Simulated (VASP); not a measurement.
Crystal: CaNi2.

```
CELL_PARAMETERS angstrom
0.00000 3.56266 3.56266
3.56266 0.00000 3.56266
3.56266 3.56266 0.00000
ATOMIC_POSITIONS crystal
Ni 0.12500 0.12500 0.62500
Ni 0.12500 0.62500 0.12500
Ni 0.62500 0.12500 0.12500
Ni 0.12500 0.12500 0.12500
Ca 0.75000 0.75000 0.75000
Ca 0.50000 0.50000 0.50000
```

The cell is a database's computed one.

| Item | Value |
| --- | --- |
| Program | VASP 6.6.1 |
| Task | relaxation of cell and atoms |
| Functional | BEEF-vdW |
| Potentials or basis | VASP PAW PBE potentials, release 64 (Ni, Ca_sv) |
| Cutoff | 600 eV |
| k mesh | 7 × 7 × 7 |
| Occupations | fermi-dirac, width 0.05 eV |
| Spin | collinear spin, ferromagnetic start |
| Starting moments | [1.0, 1.0, 1.0, 1.0, 0.0, 0.0] μB |

At the start: pressure 4.5 GPa; volume 15.07 Å³/atom.

Question: How do energy, volume and symmetry change on relaxing?

Answer: Over 3 steps the energy falls by 9.9 meV/atom and the volume is 15.81 Å³/atom (+4.9 %); space group Fd-3m (No. 227, to 0.05 Å); moment 0.00 μB per cell.

The path:
| step | energy change (eV) | largest force (eV/Å) | pressure (GPa) | volume (Å³) |
| --- | --- | --- | --- | --- |
| 1 | 0.0000 | 0.0000 | 4.49 | 90.44 |
| 2 | -0.0552 | 0.0000 | -1.01 | 96.08 |
| 3 | -0.0592 | 0.0000 | 0.05 | 94.86 |

Final structure:
```xyz
6
Lattice="0.0000 3.6199 3.6199 3.6199 0.0000 3.6199 3.6199 3.6199 0.0000" Properties=species:S:1:pos:R:3 pbc="T T T"
Ni    2.7149    2.7149    0.9050
Ni    2.7149    0.9050    2.7149
Ni    0.9050    2.7149    2.7149
Ni    0.9050    0.9050    0.9050
Ca    5.4298    5.4298    5.4298
Ca    3.6199    3.6199    3.6199
```

Caveat: the PAW data sets were made with another functional, which shifts forces and pressure a little.

Run time: the BEEF-vdW cell relaxation behind this (6 atoms in its input) took 14 min of wall time on one MPI rank of Intel Xeon Platinum 8488C (Sapphire Rapids). The command was `mpirun -np 1 vasp_std > vasp.out`. The host was shared with other jobs, which can slow a run.
